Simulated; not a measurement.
Runs of the program on CuO (Tenorite). It takes space group C2/c (No. 15, monoclinic). The conventional cell has a = 4.684 Å, b = 3.423 Å, c = 5.129 Å, α = 90.00°, β = 99.54°, γ = 90.00°. Around Cu (site symmetry -1) lie 4 O at 1.95 to 1.96 Å. O (site symmetry 2) is surrounded by 4 Cu at 1.95 to 1.96 Å.

| level | U | hubbard projectors | double counting | gap on the mesh (eV) | pressure (GPa) | relaxed volume (Å³/atom) |
| --- | --- | --- | --- | --- | --- | --- |
| r2SCAN+U | Cu d U = 6 eV | ortho-atomic (the default) | fll (the default) | none | 0.0 | 10.93 |
| r2SCAN+U | Cu d U = 3 eV | ortho-atomic (the default) | fll (the default) | none | 0.0 | 10.82 |
| r2SCAN+U | Cu d U = 1 eV | ortho-atomic (the default) | fll (the default) | none | 0.0 | 10.76 |
| r2SCAN+U | Cu d U = 4 eV | ortho-atomic (the default) | fll (the default) | none | 0.0 | 10.85 |
| r2SCAN+U | Cu d U = 8 eV | ortho-atomic (the default) | fll (the default) | none | 0.0 | 10.83 |
| r2SCAN | - | - | - | none | 0.0 | (a) |
| r2SCAN+U | Cu d U = 5 eV | ortho-atomic (the default) | fll (the default) | none | 0.0 | (b) |
| r2SCAN+U | Cu d U = 2 eV | ortho-atomic (the default) | fll (the default) | none | 0.0 | (c) |

Alike in all rows: task relaxation of cell and atoms; potentials or basis built-in PAW; no spin polarisation; cell relaxed; k mesh 10 × 10 × 5; cutoff (eV) 500; smearing fermi-dirac 0.05 eV.

**Question.** Fill in the values left out.

**Answer.** (a) 10.73; (b) 10.88; (c) 10.79.

Caveats: the plane-wave basis is chosen anew once the cell has moved, so the energies of steps on either side of that aren't comparable; the run has no spin polarisation; the PAW data sets come from PBE, with cores solved anew for the run's functional, which leaves a small shift of forces and pressure; U without spin polarisation on a metal has little footing (some runs); semilocal functionals often make such compounds metallic where correlation or magnetic order opens a gap, which also shifts bond lengths (some runs).

A gap of «none» marks a metal or a gap under the smearing width.

Wall-clock times with 4 atoms in the input: r2SCAN cell relaxation, 2.5 min; r2SCAN+U cell relaxation (7 runs), 3.1 to 4.6 min each. They ran on 2 threads of Arm Neoverse V2. Launch command: `dft run input.yaml --threads 2 --pin off --max-ram 5632MiB --backend cpu --events-out ev --progress --plain --runs-dir out`. This isn't a like-for-like benchmark. The hosts were shared, so the times are rough. The program was a development build.
